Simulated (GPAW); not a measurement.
GaN:

```
Ga N
1.0
     0.00000    2.25350    2.25350
     2.25350    0.00000    2.25350
     2.25350    2.25350    0.00000
Ga N
1 1
Direct
  0.00000 0.00000 0.00000
  0.25000 0.25000 0.25000
```

The cell is a database's computed one.

| Quantity | Value |
| --- | --- |
| Program | GPAW 26.7.0 |
| Task | relaxation of cell and atoms |
| Functional | PBEsol |
| Potentials or basis | PAW data sets generated in the run's folder for this functional |
| Cutoff | 800 eV |
| Basis | pw |
| k mesh | 10 × 10 × 10 |
| Occupations | fermi-dirac, width 0.05 eV |
| Spin | no spin polarisation |

At the start: pressure 6.7 GPa; volume 11.44 Å³/atom.

How do energy, volume and symmetry change on relaxing?

Over 3 steps the energy falls by 8.6 meV/atom and the volume is 11.79 Å³/atom (+3.1 %); space group F-43m (No. 216, to 0.05 Å).

Step by step:
```
step  energy change (eV)  largest force (eV/Å)  pressure (GPa)  volume (Å³)
   1              0.0000                0.0000            6.70        22.89
   2             -0.0091                0.0000            4.38        23.12
   3             -0.0173                0.0000            0.16        23.59
```

Final structure:
```xyz
2
Lattice="0.0000 2.2763 2.2763 2.2763 0.0000 2.2763 2.2763 2.2763 0.0000" Properties=species:S:1:pos:R:3 pbc="T T T"
Ga    0.0000    0.0000    0.0000
N     1.1382    1.1382    1.1382
```

Caveat: the data sets keep Ga 3d, Li 1s and Be 1s frozen, and some such compounds lay over 1.5 % in volume off other programs; the real-space grid changes only in steps as the cell moves.

Time and hardware: the PBEsol cell relaxation behind this (2 atoms in its input) took 92 s (wall time) on one thread of Intel Xeon at 2.5 GHz (Skylake/Cascade Lake). The host was shared, so the time is rough.
